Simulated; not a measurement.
CaMg: energy from the work of forces and stress

```
CELL_PARAMETERS angstrom
4.02737 0.00000 0.00000
0.00000 4.02737 0.00000
0.00000 0.00000 3.86162
ATOMIC_POSITIONS crystal
Ca 0.00000 0.00000 0.50000
Mg 0.50000 0.50000 0.00000
```

Method: DFT PBE, scalar-relativistic, plane waves, PAW.

Cutoff 420 eV; k points 10×10×12 on the computed 2-atom cell (Γ-centred); Gaussian smearing, width 0.10 eV; no spin polarisation.

At the start the stress (GPa, compression positive, xx yy zz yz xz xy) is -0.24 -0.24 0.19 0.00 0.00 0.00 and all forces are under 0.005 eV/Å. Each variant moves atoms by u and then strains the cell by ε, so an atom ends at (r + u)(1 + ε); shears are tensor components, each standing twice in ε. The starting volume is 62.63 Å³.

Variant 1: strain (xx yy zz yz xz xy, %) -4.16 -4.16 -1.16 0.00 0.00 0.00. There the stress is 2.78 2.78 2.80 0.00 0.00 0.00 GPa.

Variant 2: strain (xx yy zz yz xz xy, %) 1.19 1.19 -4.81 0.00 0.00 0.00. There the stress is -0.13 -0.13 2.03 0.00 0.00 0.00 GPa.

Variant 3: strain (xx yy zz yz xz xy, %) 0.63 0.63 9.63 0.00 0.00 0.00, moves (Å) Ca1 (0.000, 0.000, -0.150); Mg2 (0.000, 0.000, 0.150). There the stress is -1.38 -1.38 -2.28 0.00 0.00 0.00 GPa and the forces (eV/Å) are Ca1 (0.00, 0.00, 0.52); Mg2 (0.00, 0.00, -0.52).

Variant 4: strain (xx yy zz yz xz xy, %) -0.74 -0.74 -6.74 0.00 0.00 0.00. There the stress is 1.59 1.59 3.93 0.00 0.00 0.00 GPa.

Q: Estimate each change of free energy from forces and stresses by the trapezoid rule along the path (r + tu)(1 + tε), t from 0 to 1, and compare with the computed change.

A: The derivative of the energy along the path is −F·u(1 + tε) for the atoms and −V σ(1 + tε)⁻¹ : ε for the cell, with F, σ and V taken at t (σ positive in compression; 1 eV/Å³ = 160.2 GPa). Averaging t = 0 and t = 1 gives, in meV per atom:
```tsv
variant	work on atoms	work on cell	sum	computed
1	0.0	22.6	22.6	21.5
2	0.0	11.5	11.5	11.0
3	43.2	22.1	65.3	71.7
4	0.0	28.6	28.6	27.0
```

The rule is exact for a quadratic energy surface and overshoots a term ct³ by c/2, so the difference between the last two columns measures the net anharmonic part along the path (terms of opposite sign can cancel, and the finite basis adds a little): 5 to 9 % here.

Timing: 5 timed runs behind this (PBE single point; inputs of 2 atoms) needed 9.8 to 22 s of wall time each (median 11 s), on one thread (processor not recorded). Launch command: `dft run input.yaml --threads 1 --pin off --max-ram 1331MiB --backend cpu --events-out ev --progress --plain --runs-dir out`. The program was a development build.
